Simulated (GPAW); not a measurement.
# TiO2 (P4_2/mnm) in GPAW: settings compared

Aim: see how the results for TiO2 move with the level of theory and the settings. Levels: M06-L, PBE+D4. Tasks: relaxation of cell and atoms.

Program: GPAW 26.7.0. These are calculated values, not measurements. Logs are shortened: lines on timing, memory, paths and dates and some standing lists are left out, and cuts for length are marked. The log counts tension as positive stress, the text compression.

### 1 The crystal as given

Symmetry: P4_2/mnm, No. 136, tetragonal system. The conventional cell has a = 4.600 Å, b = 4.600 Å, c = 2.959 Å, α = 90.00°, β = 90.00°, γ = 90.00°. Ti (site symmetry mmm) is surrounded by 6 O at 1.95 to 1.98 Å. Around O (site symmetry m2m) lie 3 Ti at 1.95 to 1.98 Å.

The cell is a database's computed one.

### 2 Relaxation of cell and atoms, M06-L, target pressure -1 GPa, at which the enthalpy is minimised

File run.py:

```python
from ase.filters import FrechetCellFilter
from ase.io import read, write
from ase.optimize import LBFGS
from ase.units import GPa
from gpaw import GPAW, PW

atoms = read('TiO2.cif')

calc = GPAW(mode=PW(800),
            xc='M06-L',
            kpts={'size': (4, 4, 6), 'gamma': True},
            occupations={'name': 'fermi-dirac', 'width': 0.05},
            nbands=43,
            convergence={'density': 1e-06, 'energy': 1e-06, 'eigenstates': 1e-10},
            maxiter=150,
            txt='gpaw.txt')
atoms.calc = calc
opt = LBFGS(FrechetCellFilter(atoms, scalar_pressure=-1 * GPa), trajectory='relax.traj', logfile='-')
done = opt.run(fmax=0.02, steps=40)
calc.write('gs.gpw')
write('result.traj', atoms)
print('Converged:', done)
print('Cell:', atoms.cell.cellpar().round(4))
print('Volume:', round(atoms.get_volume(), 4))
print(atoms.get_scaled_positions().round(5))
```

File TiO2.cif:

```cif
data_TiO2
_cell_length_a 4.59983732
_cell_length_b 4.59983732
_cell_length_c 2.95921356
_cell_angle_alpha 90.00000000
_cell_angle_beta 90.00000000
_cell_angle_gamma 90.00000000
_space_group_name_H-M_alt 'P1'
_space_group_name_Hall 'P 1'
_space_group_IT_number 1
loop_
_space_group_symop_operation_xyz
'x,y,z'
loop_
_atom_site_label
_atom_site_type_symbol
_atom_site_symmetry_multiplicity
_atom_site_Wyckoff_symbol
_atom_site_fract_x
_atom_site_fract_y
_atom_site_fract_z
_atom_site_occupancy
Ti1 Ti 1 a 0.0000000000 0.0000000000 0.5000000000 1
Ti2 Ti 1 a 0.5000000000 0.5000000000 0.0000000000 1
O1 O 1 a 0.3043213200 0.3043213200 0.5000000000 1
O2 O 1 a 0.1956786800 0.8043213200 0.0000000000 1
O3 O 1 a 0.8043213200 0.1956786800 0.0000000000 1
O4 O 1 a 0.6956786800 0.6956786800 0.5000000000 1
```

Potentials or basis: GPAW PAW data sets (gpaw-data 1.2.1), pw.

Started as:

```bash
$ OMP_NUM_THREADS=1 python run.py
```

gpaw.txt:

```text
__  _  _
 | _ |_)|_||  |
 |__||  | ||/\| - 26.7.0

Input parameters:
  mode=PW(ecut=800.0),
  convergence={'density': 1e-06, 'energy': 1e-06, 'eigenstates': 1e-10},
  kpts=MonkhorstPack(size=(4, 4, 6), gamma=True),
  maxiter=150,
  nbands=43,
  occupations=Occupations(name='fermi-dirac', width=0.05),
  xc=XC(name='M06-L')

Diagonalizing LCAO Hamiltonian
Converting LCAO to pw mode
    .----------.
   /|          |
  / |          |
 *  |      O   |
 |  .O---------.
 Ti/  O Ti    /
 |/       O  /
 *----------*

Atoms  # Å, Bohr magnetons
|   | symbol |        x |        y |        z |    initial magnetic moments |
|---|--------|----------|----------|----------|-----------------------------|
| 0 |     Ti | 0.000000 | 0.000000 | 1.479607 | ( 0.0000,  0.0000,  0.0000) |
| 1 |     Ti | 2.299919 | 2.299919 | 0.000000 | ( 0.0000,  0.0000,  0.0000) |
| 2 |      O | 1.399829 | 1.399829 | 1.479607 | ( 0.0000,  0.0000,  0.0000) |
| 3 |      O | 0.900090 | 3.699747 | 0.000000 | ( 0.0000,  0.0000,  0.0000) |
| 4 |      O | 3.699747 | 0.900090 | 0.000000 | ( 0.0000,  0.0000,  0.0000) |
| 5 |      O | 3.200009 | 3.200009 | 1.479607 | ( 0.0000,  0.0000,  0.0000) |
[... 169 lines left out ...]
|iter:  15| |  -70.156204 | -2.87 | -1.39 |
|iter:  16| |  -70.037791 | -3.36 | -1.45 |
|iter:  17| |  -69.616985 | -1.70 | -1.49 |
|iter:  18| |  -69.791899 | -2.11 | -1.82 |
|iter:  19| |  -69.614601 | -2.35 | -1.69 |
|iter:  20| |  -69.621125 | -2.75 | -2.46 |
|iter:  21| |  -69.609626 | -3.56 | -2.28 |
|iter:  22| |  -69.609644 | -4.26 | -3.35 |
|iter:  23| |  -69.609627c| -5.86 | -3.45 |
|iter:  24| |  -69.609623c| -6.12 | -3.76 |
|iter:  25| |  -69.609623c| -7.14 | -4.11 |
|iter:  26| |  -69.609622c| -7.94 | -4.37 |
|iter:  27| |  -69.609622c| -7.80 | -4.74 |
|iter:  28| |  -69.609622c| -8.62 | -5.06 |
|iter:  29| |  -69.609622c| -8.97 | -5.14 |
|iter:  30| |  -69.609622c| -9.89 | -6.34c|
|iter:  31| |  -69.609622c|-11.05c| -6.60c|

Converged in 31 steps
Energy contributions relative to reference atoms: (reference = -54611.437768)

Energy contributions:
  Kinetic:          59.823274
  Coulomb:         -67.644434
  Zero:              0.845574
  External:          0.000000
  Xc:              -62.634036
  Entropy:          -0.000000
  Spinorbit:         0.000000
  ----------------------------
  Free energy:     -69.609622
  Extrapolated:    -69.609622
[... 28 lines left out ...]
Gap: 2.141 eV
Transition (v -> c):
  (s=0, k=0, n=23, [0.00, 0.00, 0.00]) -> (s=0, k=0, n=24, [0.00, 0.00, 0.00])
No difference between direct/indirect transitions

Stress tensor  # eV/Ang^3
|         x |         y |         z |
|-----------|-----------|-----------|
| -0.002667 |  0.000000 |  0.000000 |
|  0.000000 | -0.002667 |  0.000000 |
|  0.000000 |  0.000000 | -0.016078 |

Forces  # eV/Ang
[... 522 lines left out ...]
| 0.000000 | 0.000000 | 0.004272 |

Forces  # eV/Ang
|        x |        y |       z |
|----------|----------|---------|
|  0.00000 |  0.00000 | 0.00000 |  # Ti   0
|  0.00000 |  0.00000 | 0.00000 |  # Ti   1
|  0.00155 |  0.00155 | 0.00000 |  # O    2
| -0.00154 |  0.00154 | 0.00000 |  # O    3
|  0.00154 | -0.00154 | 0.00000 |  # O    4
| -0.00155 | -0.00155 | 0.00000 |  # O    5
[... 242 lines left out ...]
Gap: 2.126 eV
Transition (v -> c):
  (s=0, k=0, n=23, [0.00, 0.00, 0.00]) -> (s=0, k=0, n=24, [0.00, 0.00, 0.00])
No difference between direct/indirect transitions

Stress tensor  # eV/Ang^3
|        x |        y |        z |
|----------|----------|----------|
| 0.008519 | 0.000000 | 0.000000 |
| 0.000000 | 0.008519 | 0.000000 |
| 0.000000 | 0.000000 | 0.004527 |

Forces  # eV/Ang
|        x |        y |       z |
|----------|----------|---------|
|  0.00000 |  0.00000 | 0.00000 |  # Ti   0
|  0.00000 |  0.00000 | 0.00000 |  # Ti   1
|  0.00063 |  0.00063 | 0.00000 |  # O    2
| -0.00063 |  0.00063 | 0.00000 |  # O    3
|  0.00063 | -0.00063 | 0.00000 |  # O    4
| -0.00063 | -0.00063 | 0.00000 |  # O    5
[... 9 lines left out ...]
Atoms  # Å, Bohr magnetons
|   | symbol |        x |        y |        z |    initial magnetic moments |
|---|--------|----------|----------|----------|-----------------------------|
| 0 |     Ti | 0.000000 | 0.000000 | 1.489261 | ( 0.0000,  0.0000,  0.0000) |
| 1 |     Ti | 2.302719 | 2.302719 | 0.000000 | ( 0.0000,  0.0000,  0.0000) |
| 2 |      O | 1.404193 | 1.404193 | 1.489261 | ( 0.0000,  0.0000,  0.0000) |
| 3 |      O | 0.898526 | 3.706912 | 0.000000 | ( 0.0000,  0.0000,  0.0000) |
| 4 |      O | 3.706912 | 0.898526 | 0.000000 | ( 0.0000,  0.0000,  0.0000) |
| 5 |      O | 3.201245 | 3.201245 | 1.489261 | ( 0.0000,  0.0000,  0.0000) |

Unit cell  # Å
| periodic |         x |         y |        z |  lengths |    angles |
|----------|-----------|-----------|----------|----------|-----------|
|      yes |  4.605438 | -0.000000 | 0.000000 | 4.605438 | 90.000000 |
|      yes | -0.000000 |  4.605438 | 0.000000 | 4.605438 | 90.000000 |
|      yes |  0.000000 |  0.000000 | 2.978523 | 2.978523 | 90.000000 |

Number of symmetries: 8
Symmetry operations  # r_c * U_cc + t_c -> r_c
|   | kind |            matrix            |
|---|------|------------------------------|
| 0 |  E   |  1, 0, 0,  0, 1, 0,  0, 0, 1 |
| 1 |  σ   |  1, 0, 0,  0, 1, 0,  0, 0,-1 |
| 2 |  σ   |  0, 1, 0,  1, 0, 0,  0, 0, 1 |
| 3 |  C2  |  0, 1, 0,  1, 0, 0,  0, 0,-1 |
| 4 |  σ   |  0,-1, 0, -1, 0, 0,  0, 0, 1 |
| 5 |  C2  |  0,-1, 0, -1, 0, 0,  0, 0,-1 |
| 6 |  C2  | -1, 0, 0,  0,-1, 0,  0, 0, 1 |
| 7 |  i   | -1, 0, 0,  0,-1, 0,  0, 0,-1 |
[... 144 lines left out ...]
|iter:  10| |  -69.928432 | -2.53 | -1.39 |
|iter:  11| |  -69.935874 | -3.08 | -1.46 |
|iter:  12| |  -69.663734 | -1.95 | -1.48 |
|iter:  13| |  -69.807219 | -2.24 | -1.96 |
|iter:  14| |  -69.660944 | -2.03 | -1.58 |
|iter:  15| |  -69.615753 | -2.61 | -1.98 |
|iter:  16| |  -69.613881 | -3.65 | -2.92 |
|iter:  17| |  -69.614054 | -4.86 | -3.14 |
|iter:  18| |  -69.614163 | -5.13 | -3.49 |
|iter:  19| |  -69.614176 | -5.93 | -3.70 |
|iter:  20| |  -69.614181c| -6.66 | -4.14 |
|iter:  21| |  -69.614188c| -6.14 | -4.47 |
|iter:  22| |  -69.614188c| -7.39 | -4.65 |
|iter:  23| |  -69.614188c| -8.52 | -4.86 |
|iter:  24| |  -69.614188c| -9.05 | -5.61 |
|iter:  25| |  -69.614188c|-10.43c| -6.00 |
|iter:  26| |  -69.614188c|-10.27c| -6.60c|

Converged in 26 steps
Energy contributions relative to reference atoms: (reference = -54611.437768)

Energy contributions:
  Kinetic:          56.685391
  Coulomb:         -65.107281
  Zero:              0.849445
  External:          0.000000
  Xc:              -62.041744
  Entropy:          -0.000000
  Spinorbit:         0.000000
  ----------------------------
  Free energy:     -69.614188
  Extrapolated:    -69.614188
[... 28 lines left out ...]
Gap: 2.127 eV
Transition (v -> c):
  (s=0, k=0, n=23, [0.00, 0.00, 0.00]) -> (s=0, k=0, n=24, [0.00, 0.00, 0.00])
No difference between direct/indirect transitions

Stress tensor  # eV/Ang^3
|         x |         y |        z |
|-----------|-----------|----------|
|  0.007409 | -0.000000 | 0.000000 |
| -0.000000 |  0.007409 | 0.000000 |
|  0.000000 |  0.000000 | 0.006554 |

Forces  # eV/Ang
|        x |        y |       z |
|----------|----------|---------|
|  0.00000 |  0.00000 | 0.00000 |  # Ti   0
|  0.00000 |  0.00000 | 0.00000 |  # Ti   1
| -0.00952 | -0.00952 | 0.00000 |  # O    2
|  0.00953 | -0.00953 | 0.00000 |  # O    3
| -0.00953 |  0.00953 | 0.00000 |  # O    4
|  0.00952 |  0.00952 | 0.00000 |  # O    5

# Writing to gs.gpw (mode='')
```

Wall time 34 min (1 thread of Arm Neoverse V1, shared host); peak memory 0.77 GiB.

Results:

```
Free energy                                            : -69.6142 eV
Relaxed volume                                         : 10.53 Å³/atom
Relaxed cell                                           : a = 4.605 Å, b = 4.605 Å, c = 2.979 Å, α = 90.00°, β = 90.00°, γ = 90.00°
Space group after relaxing (to 0.05 Å)                 : P4_2/mnm (No. 136)
Energy change on relaxing (the enthalpy is what falls) : -0.8 meV/atom
Ionic steps                                            : 5
Pressure after relaxing                                : -1.1 GPa
Largest force after relaxing                           : 0.013 eV/Å
Band gap on the k mesh                                 : 2.13 eV, direct
```

Forces in eV/Å, atoms in the order of the input:
```
Ti   0.000  0.000  0.000
Ti   0.000  0.000  0.000
O   -0.010 -0.010  0.000
O    0.010 -0.010  0.000
O   -0.010  0.010  0.000
O    0.010  0.010  0.000
```

Stress tensor (GPa, compression positive):
```
-1.19  0.00  0.00
 0.00 -1.19  0.00
 0.00  0.00 -1.05
```

Step by step:
```
step  energy change (eV)  largest force (eV/Å)  pressure (GPa)  volume (Å³)
   1              0.0000                0.0230            1.14        62.61
   2             -0.0009                0.0209            0.89        62.68
   3             -0.0044                0.0022           -1.14        63.19
   4             -0.0045                0.0009           -1.15        63.19
   5             -0.0046                0.0135           -1.14        63.17
```

Final structure:
```
Ti O
1.0
     4.60544    0.00000    0.00000
     0.00000    4.60544    0.00000
     0.00000    0.00000    2.97852
Ti O
2 4
Cartesian
  0.0000 0.0000 1.4893
  2.3027 2.3027 0.0000
  1.4042 1.4042 1.4893
  0.8985 3.7069 0.0000
  3.7069 0.8985 0.0000
  3.2012 3.2012 1.4893
```

Levels at points of the mesh, in eV from the valence-band top:
| k point | band 22 | band 23 | band 24 | band 25 | band 26 | band 27 |
| --- | --- | --- | --- | --- | --- | --- |
| (0.00, 0.00, 0.00) | -0.51 | -0.51 | 0.00 | 2.13 | 2.43 | 2.61 |
| (0.00, 0.00, 0.50) | -2.41 | -1.46 | -1.46 | 3.18 | 3.18 | 3.35 |
| (0.50, 0.00, 0.00) | -1.74 | -0.76 | -0.76 | 2.76 | 2.76 | 3.22 |
| (0.50, 0.00, 0.50) | -2.04 | -1.08 | -1.08 | 2.16 | 2.16 | 3.38 |
| (0.50, 0.50, 0.00) | -1.43 | -1.16 | -1.16 | 2.18 | 2.18 | 2.76 |
| (0.50, 0.50, 0.50) | -1.27 | -0.73 | -0.73 | 2.81 | 2.81 | 3.40 |

Caveat: the k mesh is coarse; the real-space grid changes only in steps as the cell moves; the PAW data sets were made with another functional, which shifts forces and pressure a little.

### 3 Relaxation of cell and atoms, PBE+D4, target pressure -2 GPa, at which the enthalpy is minimised

File run.py:

```python
from ase.calculators.mixing import SumCalculator
from ase.filters import FrechetCellFilter
from ase.io import read, write
from ase.optimize import BFGS
from ase.units import GPa
from dftd4.ase import DFTD4
from gpaw import GPAW, PW

atoms = read('TiO2.xyz')

calc = GPAW(mode=PW(800),
            xc='PBE',
            kpts={'size': (4, 4, 6), 'gamma': True},
            occupations={'name': 'fermi-dirac', 'width': 0.05},
            nbands=43,
            convergence={'density': 1e-05, 'energy': 1e-05},
            maxiter=150,
            txt='gpaw.txt')
atoms.calc = SumCalculator([calc, DFTD4(method='pbe')])
opt = BFGS(FrechetCellFilter(atoms, scalar_pressure=-2 * GPa), trajectory='relax.traj', logfile='-')
done = opt.run(fmax=0.01, steps=60)
calc.write('gs.gpw')
write('result.traj', atoms)
print('Converged:', done)
print('Cell:', atoms.cell.cellpar().round(4))
print('Volume:', round(atoms.get_volume(), 4))
print(atoms.get_scaled_positions().round(5))
```

File TiO2.xyz:

```xyz
6
Lattice="4.5998373239 0.0000000000 0.0000000000 0.0000000000 4.5998373239 0.0000000000 0.0000000000 0.0000000000 2.9592135600" Properties=species:S:1:pos:R:3 pbc="T T T"
Ti     0.0000000000      0.0000000000      1.4796067800
Ti     2.2999186620      2.2999186620      0.0000000000
O      1.3998285662      1.3998285662      1.4796067800
O      0.9000900958      3.6997472281      0.0000000000
O      3.6997472281      0.9000900958      0.0000000000
O      3.2000087577      3.2000087577      1.4796067800
```

Potentials or basis: GPAW PAW data sets (gpaw-data 1.2.1), pw.

Started as:

```bash
$ OMP_NUM_THREADS=1 python run.py
```

It took 8.6 min on 1 thread of Arm Neoverse V1, shared host; peak memory 0.42 GiB.

Results (log left out):

| Item | Value |
| --- | --- |
| Free energy | -53.4843 eV |
| Relaxed volume | 10.60 Å³/atom |
| Relaxed cell | a = 4.631 Å, b = 4.631 Å, c = 2.966 Å, α = 90.00°, β = 90.00°, γ = 90.00° |
| Space group after relaxing (to 0.05 Å) | P4_2/mnm (No. 136) |
| Energy change on relaxing (the enthalpy is what falls) | +0.0 meV/atom |
| Ionic steps | 10 |
| Pressure after relaxing | -2.0 GPa |
| Largest force after relaxing | 0.003 eV/Å |
| Band gap on the k mesh | 1.86 eV, direct |
| Dispersion energy per atom | -0.202 eV |

Forces on the atoms (eV/Å):
```
Ti   0.000  0.000  0.000
Ti   0.000  0.000  0.000
O   -0.002 -0.002  0.000
O    0.002 -0.002  0.000
O   -0.002  0.002  0.000
O    0.002  0.002  0.000
```

Final structure:
```
Ti O
1.0
     4.63057    0.00000    0.00000
     0.00000    4.63057    0.00000
     0.00000    0.00000    2.96581
Ti O
2 4
Cartesian
  0.0000 0.0000 1.4829
  2.3153 2.3153 0.0000
  1.4115 1.4115 1.4829
  0.9038 3.7268 0.0000
  3.7268 0.9038 0.0000
  3.2190 3.2190 1.4829
```

Levels at points of the mesh, in eV from the valence-band top:
```
           k point  band 21  band 22  band 23  band 24  band 25  band 26  band 27  band 28
(0.00, 0.00, 0.00)    -0.68    -0.44    -0.44     0.00     1.86     2.15     2.40     2.49
(0.00, 0.00, 0.50)    -2.27    -2.27    -1.41    -1.41     2.92     2.92     3.16     3.16
(0.50, 0.00, 0.00)    -1.59    -1.59    -0.72    -0.72     2.51     2.51     2.98     2.98
(0.50, 0.00, 0.50)    -2.00    -2.00    -1.00    -1.00     1.91     1.91     3.18     3.18
(0.50, 0.50, 0.00)    -1.27    -1.27    -1.05    -1.05     1.89     1.89     2.51     2.51
(0.50, 0.50, 0.50)    -1.24    -1.24    -0.67    -0.67     2.57     2.57     3.18     3.18
```

Caveat: the k mesh is coarse; the real-space grid changes only in steps as the cell moves.
